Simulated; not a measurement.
# Cr (P-1): relaxation of cell and atoms with PBE+U

Aim: the relaxation of cell and atoms of Cr with PBE+U.

All numbers are computed with an electronic-structure code; they aren't measurements. Logs are shortened: lines on timing, memory, paths and dates and some standing lists are left out, and cuts for length are marked.

### 1 The cell of the first run

The typed cell holds 2 atoms: a = 2.721 Å, b = 2.676 Å, c = 4.414 Å, α = 88.29°, β = 90.41°, γ = 118.90°.

This isn't the form of Cr at room conditions, which is bcc.

### 2 Relaxation of cell and atoms, PBE+U, non-collinear spin, antiferromagnetic start (cell strained at random at fixed volume)

input.yaml

```yaml
crystal:
  lattice:
    - [2.720817, 0.038965, -0.010018]
    - [-1.326664, 2.324026, 0.040131]
    - [-0.016278, 0.065898, 4.413839]
  atoms:
    - { symbol: Cr, position: [0.6666666667, 0.3333333333, 0.75], spin: 3.0, spin_axis: [0.57735, 0.57735, 0.57735] }
    - { symbol: Cr, position: [0.3333333333, 0.6666666667, 0.25], spin: 3.0, spin_axis: [-0.57735, -0.57735, -0.57735] }
kpoints:
  mp_grid: { grid: [8, 8, 5] }
scf:
  occupations: { method: gaussian, width: 0.01 }
hamiltonian:
  xc: pbe
  pseudopotentials: { kind: all_electron, lapw: { basis_error: 0.001 } }
  hubbard:
    sites: [{ species: Cr, l: d, u_eff: 3 }]
    double_counting: fll
    projectors: ortho-atomic
magnetization:
  noncollinear: true
output:
  forces: true
  stress: true
  hubbard: {}
relax:
  f_tol: 0.02
  max_steps: 60
  cell: {}
```

Potentials or basis: all-electron LAPW, scalar-relativistic.

Launch:

```console
$ dft run input.yaml --threads 2 --pin off --max-ram 6144MiB --backend cpu --events-out ev --progress --plain --runs-dir out
```

Output:

```text
Warning: RAYON_NUM_THREADS=2 ignored (pool sized by the plan → 2); use --threads N
The last accepted step is kept in <dir> (removed where the run ends without a failure and the disk answers)
Cr: projections on atomic orbitals take those of the free atom 1s2 2s2 2p6 3s2 3p6 3d5 4s1, of charge +0.00 (hamiltonian.pseudopotentials.projection_atoms)
LAPW: plane waves up to 8.520 Å⁻¹, error target 1.0e-3 eV per atom; small_component_spin mean_spin; Cr in spheres of 1.293 Å, 14 of its electrons in bands, Dirac shells [] (how accurate: hamiltonian.pseudopotentials.lapw.basis_error, Limitations)
Engine: dft, aarch64-unknown-linux-gnu
Pseudopotentials: kind: all_electron
Pseudopotential: Cr, LAPW, valence charge 14, lapw/all_electron/scalar/gaussian/Cr, Koelling and Harmon's equation, gaussian nucleus
Functional definition: PBE
  parameter kappa = 0.804
  parameter beta = 0.06672455060314922
  exchange = pbe_x(kappa = kappa, mu = beta*pi^2/3)
  correlation = pbe_c(beta = beta)
this run first makes a single point of its starting geometry on two collinear spin channels, or without spin where it has no moments, for its own SCFs to start from. `scf.lower_state_search: off` leaves that single point out
Crystal: 2 atoms, lattice volume = 28.131 Å³
Basis set: ecut = 276.54364595174894 eV, 301 PW (Γ), exchange–correlation at level 2
Bands: 21, of which v1, the nominal top of the filled ones, is band 14 counted from 1 (13 counted from 0)
Symmetry: 1 space group operations
Space group: P1 (ITA 1), of the structure as read, at distance tolerance 3.0e-5 Å
Magnetic group: BNS 2.6 (UNI 6), of the structure as read, at distance tolerance 3.0e-5 Å
k-points: 162 of 320 (time reversal used)
Non-local potential: Cr, projectors of the file, none
Initial density: superposition of atomic densities (chi_scale 0.1, normalization cell)
Starting moments: Σ|m| = 6 μB on 2 of 2 sites
Starting magnetic order: antiferromagnet; an inversion exchanges its spin sublattices: spin-degenerate at every k-point
Initial wavefunctions: plane waves of lowest kinetic energy (no species holds an atomic orbital)
Functional: x = pbe(κ = 0.804, μ = 0.2195149727645171), c = pbe(β = 0.06672455060314922)
iter 1 solved again at ethr=2.24e-3 eV; its pass at ethr=1.00e-1 eV (dr2=6.27e-1 eV) is discarded
SCF iter   1: F=—  HF=-57187.203206 eV  |F-HF|=—  |Δ(HF+E_count)|=         —  Δρ=3.26e-2 (↑3.26e-2 ↓3.26e-2)  dr2=6.29e-1  dr2_m=3.97e-2  M=0.000 μB ∫|m|=5.956 μB  β_m=1.00  ethr=2.24e-3  ⟨swp⟩=2.0  Hψ=44576  notcnv=0
preconditioner: auto → none  [insulator: Δε(μ)=0.018 eV  Ē_g=6.548 eV  σ=0.010 eV  W_gap=0.79  n_scr=8 (ndim 8)  ℏωp=24.3 eV  f_vac=0.000  D(μ)=0.65/eV (n_scr^D=2)  ε∞_Penn≈14.7]
[... 167 lines left out ...]
  E_smearing   = -0.000072  (= −TS)
  E_closure    = 0.000000  (closes the sum)
  E_atoms      = -57172.486459  (free atoms, spherical and without spin; not in F)
  Σ components = -57187.582893   (vs F -57187.582893, Δ=0.00e0)
  Basis errors (estimates in eV, not in F): energy 2.2e-4 per atom: plane waves 1.6e-4 (8.4e-5 summed), levels above the bands 0.0e0, relativity 1.7e-8, radial functions 6.5e-5, core shells 8.1e-10; eigenvalues (radial functions only) 4.0e-7; not estimated: angular momenta, meshes, grids; target (lapw.basis_error) 1.0e-3; muffin-tin radii Cr 1.437 Å
--- Hubbard shell moments (per corrected site; Tr N, ν in electrons; μ in μ_B) ---
  shell 0: Tr N=4.9605  μ_S=(+2.6395, +2.6395, +2.6395)  μ_L=(-0.0000, -0.0000, -0.0000)  μ=(+2.6395, +2.6395, +2.6395)  ν=0.0000 along (+0.577, +0.577, +0.577)
  shell 1: Tr N=4.9605  μ_S=(-2.6395, -2.6395, -2.6395)  μ_L=(+0.0000, +0.0000, +0.0000)  μ=(-2.6395, -2.6395, -2.6395)  ν=0.0000 along (-0.577, -0.577, -0.577)
--- Forces (eV/Å), atoms counted from 1 ---
  atom   1  Cr    -0.00031183     0.00038199    -0.00028403
  atom   2  Cr     0.00031183    -0.00038199     0.00028403
  max |Σ_I F_I| component: 0.00e0 eV/Å
--- Stress (GPa, compression-positive) ---
       -0.014599      -0.005707      -0.001244
       -0.005707      -0.012756       0.000313
       -0.001244       0.000313       0.010043
  P = ⅓ Tr σ = -0.0058 GPa (-0.058 kbar)
--- Band table (eV; the first three rows and the last of 320) ---
  k-point 0: bands = ["-60.9319", "-60.9319", "-56.9022", "-56.9022", "-32.3291", "-32.3291", "-32.2806", "-32.2806", "-32.2775", "-32.2775", "-28.3886", "-28.3886", "-28.2702", "-28.2702", "-28.2628", "-28.2628", "4.7629", "4.7629", "7.6897", "7.6897", "8.8020", "8.8020", "8.9160", "8.9160", "9.4946", "9.4946", "9.5488", "9.5488", "11.6860", "11.6860", "13.3412", "13.3412", "15.1547", "15.1547", "15.3135", "15.3135"]
  k-point 1: bands = ["-60.9336", "-60.9336", "-56.9005", "-56.9005", "-32.3282", "-32.3282", "-32.2805", "-32.2805", "-32.2775", "-32.2775", "-28.3902", "-28.3902", "-28.2703", "-28.2703", "-28.2629", "-28.2629", "5.0314", "5.0314", "7.6663", "7.6663", "8.7956", "8.7956", "8.9086", "8.9086", "9.4880", "9.4880", "9.5386", "9.5386", "10.4334", "10.4334", "14.0010", "14.0010", "15.1946", "15.1946", "15.3581", "15.3581"]
  k-point 2: bands = ["-60.9366", "-60.9366", "-56.8976", "-56.8976", "-32.3268", "-32.3268", "-32.2805", "-32.2805", "-32.2774", "-32.2774", "-28.3928", "-28.3928", "-28.2703", "-28.2703", "-28.2630", "-28.2630", "5.6532", "5.6532", "7.4913", "7.4913", "8.7861", "8.7861", "8.8974", "8.8974", "9.1188", "9.1188", "9.4759", "9.4759", "9.5210", "9.5210", "14.3072", "14.3072", "15.2749", "15.2749", "15.4429", "15.4429"]
  k-point 319: bands = ["-60.9268", "-60.9268", "-56.8996", "-56.8996", "-32.3228", "-32.3228", "-32.3119", "-32.3119", "-32.2911", "-32.2911", "-28.3864", "-28.3864", "-28.3024", "-28.3024", "-28.2796", "-28.2796", "6.0397", "6.0397", "8.0274", "8.0274", "8.4622", "8.4622", "8.7075", "8.7075", "9.3607", "9.3607", "9.3979", "9.3979", "11.6366", "11.6366", "14.4437", "14.4437", "14.7676", "14.7676", "15.7871", "15.7871"]
Occupation matrices written to <dir>
--- Relaxed structure (7 steps of the walk, 7 accepted, 1 SCFs on fresh bases) ---
  F+E_penalty+E_count = -57187.58289285 eV   max|allowed force component| = 3.820e-4 eV/Å   (the final SCF, on the basis selected at the relaxed cell)
  cell:  # Å, volume = 38.6256 Å³
    - [3.125184160471517, 0.028840281690112927, -0.002805827222750982]
    - [-1.5373784534238182, 2.6643270307691878, 0.004634305210982667]
    - [-0.00573485168881396, 0.012163868155314853, 4.614312603278935]
  atoms:
    - { symbol: Cr, position: [0.6742842992854277, 0.3369307087474737, 0.7500061714400532] }
    - { symbol: Cr, position: [0.3257157007145724, 0.6630692912525261, 0.2499938285599471] }
--- Occupation matrices: 2 shells (run DFT+U table (ortho-atomic); ε = 5.71e-3) ---
  Cr0 d_3D: site group C1 (1)
  Cr0 d_3D spinor Tr n = 4.9605  λ = 0.028 0.029 0.045 0.046 0.047 0.932 0.948 0.955 0.964 0.966  [2× x2-y2 0.50 A(1.00) | 3× yz 0.33 A(1.00) | z2 1.00 A(1.00) | xy 0.75 A(1.00) | x2-y2 0.75 A(1.00) | 2× xz 0.50 A(1.00)]
  Cr1 d_3D: site group C1 (1)
  Cr1 d_3D spinor Tr n = 4.9605  λ = 0.028 0.029 0.045 0.046 0.047 0.932 0.948 0.955 0.964 0.966  [2× x2-y2 0.50 A(1.00) | 3× yz 0.33 A(1.00) | z2 1.00 A(1.00) | xy 0.75 A(1.00) | x2-y2 0.75 A(1.00) | 2× xz 0.50 A(1.00)]
  Tr n, λ and their labels are of the run-group-symmetrised matrices; stabiliser: 4 of 4 elements of G0×{1,Θ} up to a turn of all spins (closed), max defect 1.8e-11 at τ = 1.2e-3
```

occupations.tsv:

```text
# site	symbol	l	channel	k	occupation	cluster	real_ylm_label	real_ylm_weight	cubic_label	cubic_weight	pseudocubic_irrep	site_irrep	w_site_irrep	cell_site_irrep	w_cell_site_irrep
# projection_atom_Cr: 1s2 2s2 2p6 3s2 3p6 3d5 4s1
# site_irrep/w_site_irrep = the cluster's dominant irrep under the shell's site group (Mulliken, in the setting of the per-shell frame z, x; double-valued rows on a spinor block under rep=spin_orbital) and its weight, the cluster's purity; - without a site group
[... 28 lines left out ...]
1	Cr	2_3D	spinor	8	0.964007	5	xz	0.5000	xz	0.5000	-	A	1.0000	-	-
1	Cr	2_3D	spinor	9	0.966450	5	xz	0.5000	xz	0.5000	-	A	1.0000	-	-
# Tr n = 4.960474
```

Wall time 31 min (2 threads of Arm Neoverse V1, shared host); peak memory 2.8 GiB.

What came out:

```
Free energy                            : -57187.5829 eV
Relaxed volume                         : 19.31 Å³/atom
Relaxed cell                           : a = 3.125 Å, b = 3.076 Å, c = 4.614 Å, α = 89.75°, β = 90.12°, γ = 119.46°
Space group after relaxing (to 0.05 Å) : Cmcm (No. 63)
Energy gained by relaxing              : 504.7 meV/atom
Ionic steps                            : 8
Pressure after relaxing                : 0.0 GPa
Band gap on the k mesh                 : none (metal or under the smearing width)
Net moment                             : 0.00 μB per cell
Absolute moment                        : 8.94 μB per cell
```

Step by step:
| step | energy change (eV) | largest force (eV/Å) | volume (Å³) |
| --- | --- | --- | --- |
| 1 | 0.0000 | 0.1014 | 28.13 |
| 2 | -0.6032 | 0.0513 | 31.32 |
| 3 | -0.9116 | 0.0278 | 34.77 |
| 4 | -1.0055 | 0.1381 | 38.32 |
| 5 | -1.0086 | 0.0051 | 38.42 |
| 6 | -1.0091 | 0.0033 | 38.58 |
| 7 | -1.0091 | 0.0006 | 38.63 |
| 8 | -1.0094 | 0.0006 | 38.63 |

Final structure:
```yaml
crystal:
  lattice:
    - [3.12518, 0.02884, -0.00281]
    - [-1.53738, 2.66433, 0.00463]
    - [-0.00573, 0.01216, 4.61431]
  atoms:
    - { symbol: Cr, position: [0.67428, 0.33693, 0.75001] }
    - { symbol: Cr, position: [0.32572, 0.66307, 0.24999] }
```

Moments on the atoms (μB; x, y, z):
```
Cr   2.12  2.12  2.12
Cr  -2.12 -2.12 -2.12
```

Caveat: the k mesh is thin for a metal, which can move the energy by tens of meV per atom; the magnetic state may not be the lowest; the electronic state changed during the relaxation; the volume moved by over 15 %; the U is typed as a test and isn't derived for this compound.
